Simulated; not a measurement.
Set up this calculation, as the native input.

```
Task                : single point
Functional          : PBE
Potentials or basis : built-in PAW
Cutoff              : 420 eV (not typed: the program's choice for these potentials)
k mesh              : 7 × 7 × 7
Occupations         : gaussian, width 0.019 eV
Spin                : no spin polarisation
```

The system is WO3.

```
CELL_PARAMETERS angstrom
3.80620 0.00000 0.00000
0.00000 3.80620 0.00000
0.00000 0.00000 3.80620
ATOMIC_POSITIONS crystal
W 0.00000 0.00000 0.00000
O 0.50000 0.00000 0.00000
O 0.00000 0.50000 0.00000
O 0.00000 0.00000 0.50000
```

The cell comes from a database or a generator and needn't be the stable form of this composition.

The input as run:

input.yaml

```yaml
crystal:
  lattice:
    - [3.80620475, 0.0, 0.0]
    - [0.0, 3.80620475, 0.0]
    - [0.0, 0.0, 3.80620475]
  atoms:
    - { symbol: W, position: [0.0, 0.0, 0.0] }
    - { symbol: O, position: [0.5, 0.0, 0.0] }
    - { symbol: O, position: [0.0, 0.5, 0.0] }
    - { symbol: O, position: [0.0, 0.0, 0.5] }
hamiltonian:
  xc: pbe
  pseudopotentials: { kind: paw }
kpoints:
  mp_grid: { grid: [7, 7, 7] }
scf:
  occupations: { method: gaussian, width: 0.019 }
output:
  forces: true
  stress: true
  eigenvalues: true
```

Potentials or basis: built-in PAW.

Run with:

```console
$ dft run input.yaml --threads 2 --pin off --max-ram 5632MiB --backend cpu --events-out ev --progress --plain --runs-dir out
```

Results of the run:

* Pressure: 3.8 GPa
* Band gap on the k mesh: 0.71 eV, indirect (least direct gap 1.68 eV)

Caveat: odd divisions of the mesh miss points on the zone boundary, where band edges often lie, so the gap on the mesh can be too wide; the pressure holds a Pulay correction of +0.6 GPa for the finite cutoff; spin-orbit coupling is left out, which moves the levels of the heavy elements.

Wall time 1.6 s on 2 threads of Intel(R) Xeon(R) Processor @ 2.50GHz (Skylake/Cascade Lake), on a shared host, peak memory 0.33 GiB.
